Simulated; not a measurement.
**La2NiO4: the lowest state among those tried**

The cell (7 atoms) is La2NiO4 as a measured crystal structure (space group I4/mmm). Sizeable forces remain on the atoms, so the positions aren't those of the computed minimum. Source: COD entry 1533571; it may be a high-temperature, high-pressure or metastable form.

```
CELL_PARAMETERS angstrom
-1.94215 1.94215 6.37645
1.94215 -1.94215 6.37645
1.94215 1.94215 -6.37645
ATOMIC_POSITIONS crystal
La 0.36180 0.36180 0.00000
La 0.63820 0.63820 0.00000
Ni 0.00000 0.00000 0.00000
O 0.50000 0.00000 0.50000
O 0.00000 0.50000 0.50000
O 0.17500 0.17500 0.00000
O 0.82500 0.82500 0.00000
```

Site labels below count the atoms in this order, from 1.

Method: DFT, PBE+U, PAW, plane waves, scalar-relativistic in a development build ahead of 0.2.0.

```
Hubbard term (Dudarev form) : U − J = 6.2 eV on Ni d, on Löwdin-orthonormalised all-electron atomic orbitals
Plane-wave cutoff           : 420 eV
k-point mesh                : 5×5×7 (Γ-centred)
Occupations                 : Fermi–Dirac smearing, 0.02 eV
Valence electrons           : 64
```

The total moment includes the space between the atomic spheres.

A static U favours moments and orbital order; the result depends on U and need not be the measured state. With one magnetic atom in the cell its copies can only be parallel; orders in a larger cell may lie lower.

The mesh has less symmetry than the lattice, which lowers the symmetry of the run.

Orders that need a larger cell or non-collinear spins weren't tried.

“Plain SCF” means no search for lower states.

Task: Predict the lowest-energy solution among 13 converged runs.

Result: Spin-polarised, site moments Ni3 1.66 μB, total 1.99 μB per cell, no gap on the k-mesh.

Task: What is the energy gained by magnetism, per atom?

Result: 188 meV/atom (1.32 eV per cell); the unpolarised solution has a gap of 0.18 eV on the mesh and a pressure of -2.1 GPa against 0.9 GPa.

Machine: 2 threads of Arm Neoverse V1, on a shared host.

Task: About how long does the run “usual moment scaled by 0.2, plain SCF [Ni3 0.40 μB]” take there, and how much memory does it need?

Result: 40 s, 0.81 GiB (22 iterations, 54 k-points after symmetry).
